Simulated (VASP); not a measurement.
Li2Se:

```
Se Li
1.0
     0.00000    3.00250    3.00250
     3.00250    0.00000    3.00250
     3.00250    3.00250    0.00000
Se Li
1 2
Direct
  0.00000 0.00000 0.00000
  0.75000 0.75000 0.75000
  0.25000 0.25000 0.25000
```

- Program: VASP 6.6.1
- Task: relaxation of cell and atoms
- Functional: LDA
- Potentials or basis: VASP PAW LDA potentials, release 64 (Se, Li_sv)
- Cutoff: 600 eV
- k mesh: 8 × 8 × 8
- Occupations: fermi-dirac, width 0.05 eV
- Spin: no spin polarisation

At the start: pressure -2.6 GPa; volume 18.05 Å³/atom.

**Question.** Where does the relaxation end?

**Answer.** Over 4 steps the energy falls by 12.2 meV/atom and the volume is 16.65 Å³/atom (-7.7 %); space group Fm-3m (No. 225, to 0.05 Å).

The path:
```csv
step,energy change (eV),largest force (eV/Å),pressure (GPa),volume (Å³)
1,0.0000,0.0000,-2.63,54.14
2,-0.0285,0.0000,-1.32,51.85
3,-0.0364,0.0000,-0.11,50.11
4,-0.0365,0.0000,0.01,49.96
```

Final structure:
```
Se Li
1.0
     0.00000    2.92327    2.92327
     2.92327    0.00000    2.92327
     2.92327    2.92327    0.00000
Se Li
1 2
Cartesian
  2.9233 5.8465 2.9233
  4.3849 4.3849 4.3849
  1.4616 1.4616 1.4616
```

Caveat: the cutoff is under 1.25 times the usual one of these potentials, so pressure, stress and relaxed cells hold a basis-set (Pulay) error.

Timing: the LDA cell relaxation behind this (3 atoms in its input) took 42 s of wall time on one MPI rank of Intel Xeon 6975P-C (Granite Rapids). The command was `mpirun -np 1 vasp_std > vasp.out`. The host was shared with other jobs.
